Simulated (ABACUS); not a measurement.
Crystal: AgI.

```
CELL_PARAMETERS angstrom
0.00000 3.08450 3.08450
3.08450 0.00000 3.08450
3.08450 3.08450 0.00000
ATOMIC_POSITIONS crystal
I 0.50000 0.50000 0.50000
Ag 0.00000 0.00000 0.00000
```

Measurements of this composition are mostly on another form, of space group No. 229.

| Item | Value |
| --- | --- |
| Program | ABACUS 3.10.1 |
| Task | single point |
| Functional | PBE |
| Potentials or basis | PseudoDojo NC SR 0.4.1 PBE standard |
| Cutoff | 1116 eV |
| Density cutoff | 4463 eV |
| Basis | plane waves |
| k mesh | 8 × 8 × 8 |
| Occupations | fermi-dirac, width 0.05 eV |
| Spin | no spin polarisation |

On this cell: pressure -0.1 GPa; largest force zero by symmetry; band gap on the k mesh 0.73 eV, indirect (least direct gap 2.26 eV).

The same run follows on a disturbed copy (atoms moved at random, drawn with an rms of 0.05 Å):

```
I Ag
1.0
     0.00000    3.08450    3.08450
     3.08450    0.00000    3.08450
     3.08450    3.08450    0.00000
I Ag
1 1
Cartesian
  3.1020 3.0677 3.0587
  -0.0295 0.0313 0.0370
```

Question: What changes?

Answer: The energy moves by +1.0 meV/atom; pressure -0.1 GPa; largest force 0.045 eV/Å; band gap on the k mesh 0.74 eV, indirect (least direct gap 2.24 eV).

Forces on the atoms (eV/Å):
```
I   -0.023  0.023  0.031
Ag   0.023 -0.023 -0.031
```

Caveats: spin-orbit coupling is left out, which moves the levels of the heavy elements.

A k mesh can miss the band edges.

Of two timed runs behind this (PBE single point; inputs of 2 atoms), the shorter took 7.2 s of wall time and the longer 52 s, on 4 MPI ranks of Intel Xeon 6975P-C (Granite Rapids). Launch command: `OMP_NUM_THREADS=1 mpirun -np 4 abacus > log`. The hosts were shared with other jobs, which can slow a run.
